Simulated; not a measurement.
MgO (Fm-3m) from a database structure, relaxed with r2SCAN: the symmetry is Fm-3m (No. 225, cubic); a = 4.204 Å in the conventional setting, 9.29 Å³ an atom. Mg has 6 O at 2.10 Å; O has 6 Mg at 2.10 Å. One-shot G0W0@PBE on an 8×8×8 mesh (contour deformation, no spin-orbit coupling), from a PBE gap of 4.797 eV over the mesh points (the G0W0 gap is direct on the mesh); the number N of bands summed and the screening cutoff rise together. Calculated for a static, non-magnetic cell.

| N | cutoff (eV) | 1000/N | G0W0 gap (eV) |
| --- | --- | --- | --- |
| 63 | 120 | 15.873 | 7.119 |
| 145 | 220 | 6.897 | 7.338 |

Question: Lay a straight line in 1000/N through these rows.

Answer: The slope is -0.0244 eV per unit of 1000/N and the intercept 7.506 eV.

Question: Predict the gap at N = 260 (300 eV).

Answer: 7.506 + (-0.0244) × 3.846 = 7.412 eV; the run gives 7.388 eV, -0.024 eV from the line.

Question: With that run's result added, what limit do the last two rows suggest?

Answer: Their slope is (7.388 − 7.338)/(3.846 − 6.897) = -0.0164, which meets 1/N = 0 at 7.45 eV, against 7.506 eV from the first line. The slope flattens, so the first line overshoots; the k mesh isn't extrapolated.

Cost: 3 timed runs behind this (inputs of 2 atoms) needed 9.4 to 22 s of wall time each, on one NVIDIA H100 GPU, with 4 threads of AMD EPYC 7R13 (Zen 3). The hosts were shared, so the times are rough. The program was a development build.
